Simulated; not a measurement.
The system is Ga2O3.

```
Ga O
1.0
     2.49125    1.43832    4.47767
    -2.49125    1.43832    4.47767
     0.00000   -2.87665    4.47767
Ga O
4 6
Direct
  0.32754 0.37303 0.43393
  0.12269 0.19965 0.13099
  0.65757 0.66816 0.60678
  0.81180 0.86061 0.86442
  0.57197 0.93750 0.25977
  0.29310 0.54461 0.89917
  0.96916 0.19729 0.57532
  0.48827 0.00283 0.76204
  0.74937 0.42509 0.02939
  0.00853 0.79124 0.43819
```

- Program: an electronic-structure code
- Task: relaxation of cell and atoms
- Functional: BLYP
- Potentials or basis: built-in PAW
- Cutoff: 420 eV (not typed: the program's choice for these potentials)
- k mesh: 7 × 7 × 7
- Occupations: fermi-dirac, width 0.05 eV
- Spin: no spin polarisation

At the start: volume 9.63 Å³/atom.

Problem. How do energy, volume and symmetry change on relaxing?

Solution. It ends after 10 steps and the volume is 10.35 Å³/atom (+7.5 %); space group R-3c (No. 167, to 0.05 Å).

Step by step:
```
step  energy change (eV)  largest force (eV/Å)  volume (Å³)
   1              0.0000                6.8539        96.27
   2             -2.7699                3.7347       102.84
   3             -3.8511                0.9098       101.75
   4             -3.9602                0.0507       103.33
   5             -3.9635                0.0146       102.93
   6             -3.9630                0.0013       103.03
   7             -4.0226                0.0087       103.03
   8             -4.0212                0.0015       103.47
   9             -4.0209                0.0006       103.50
  10             -4.0238                0.0007       103.50
```

Final structure:
```
Ga O
1.0
     2.55140    1.47308    4.59005
    -2.55135    1.47311    4.59001
     0.00006   -2.94604    4.58999
Ga O
4 6
Direct
  0.35644 0.35643 0.35643
  0.14355 0.14357 0.14356
  0.64356 0.64357 0.64356
  0.85644 0.85643 0.85643
  0.55370 0.94630 0.25000
  0.25000 0.55370 0.94632
  0.94630 0.25000 0.55369
  0.44631 0.05370 0.75000
  0.75000 0.44630 0.05369
  0.05370 0.75000 0.44631
```

Caveat: the plane-wave basis is chosen anew once the cell has moved, so the energies of steps on either side of that aren't comparable; the pressure holds a Pulay correction of +1.0 GPa for the finite cutoff; the PAW data sets come from PBE, with cores solved anew for the run's functional, which leaves a small shift of forces and pressure.

Cost: the BLYP cell relaxation behind this (10 atoms in its input) took 5.6 min of wall time on 4 threads of Arm Neoverse V1, with a peak memory of 0.96 GiB. Launch command: `dft run input.yaml --threads 4 --pin off --max-ram 11264MiB --backend cpu --events-out ev --progress --plain --runs-dir out`. The host was shared with other jobs. The program was a development build.
